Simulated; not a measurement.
Predict the output of the script below (Python API).

`run_convert.py`:
```python
"""Write the input file for Tb2TeO2 without running it."""

import dft as az


def main() -> None:
    lattice = az.Lattice.of(
        (-1.96945, 1.96945, 6.227),
        (1.96945, -1.96945, 6.227),
        (1.96945, 1.96945, -6.227),
    )
    sites = [
        ("Tb", (0.33894, 0.33894, 0.0)),
        ("Tb", (0.66106, 0.66106, 0.0)),
        ("Te", (0.0, 0.0, 0.0)),
        ("O", (0.25, 0.75, 0.5)),
        ("O", (0.75, 0.25, 0.5)),
    ]
    system = az.Crystal(lattice=lattice)
    for symbol, position in sites:
        system = system.atom(symbol, position)
    system = system.moments(Tb=4.2)

    calculation = (
        system.calculation()
        .functional(az.Functional.PBE)
        .pseudopotentials("paw")
        .basis(510)
        .kpoints(spacing=0.29)
        .occupations(az.OccupationsMethod.COLD, width=0.05)
        .spin("collinear")
        .hubbard("Tb", "f", u_eff=3.5)
    )
    print(calculation.to_yaml())


if __name__ == "__main__":
    main()
```

Output of `python run_convert.py`:
```text
crystal:
  lattice:
    - [-1.96945, 1.96945, 6.227]
    - [1.96945, -1.96945, 6.227]
    - [1.96945, 1.96945, -6.227]
  atoms:
    - { symbol: Tb, position: [0.33894, 0.33894, 0.0] }
    - { symbol: Tb, position: [0.66106, 0.66106, 0.0] }
    - { symbol: Te, position: [0.0, 0.0, 0.0] }
    - { symbol: O, position: [0.25, 0.75, 0.5] }
    - { symbol: O, position: [0.75, 0.25, 0.5] }
basis:
  ecutwfc: 510.0
kpoints:
  mp_grid:
    kspacing: 0.29
hamiltonian:
  xc: pbe
  pseudopotentials:
    kind: paw
  hubbard:
    - { species: Tb, l: f, u_eff: 3.5 }
magnetization:
  spin_polarized: true
  per_species:
    Tb: 4.2
scf:
  occupations:
    method: cold
    width: 0.05
```

The input is only written out: it wasn't run, and its settings aren't tested.

Time and hardware: the run behind this (5 atoms in its input) took 0.4 s of wall time on one thread of Intel Xeon Platinum 8488C (Sapphire Rapids). The host was shared, and the program was a development build.
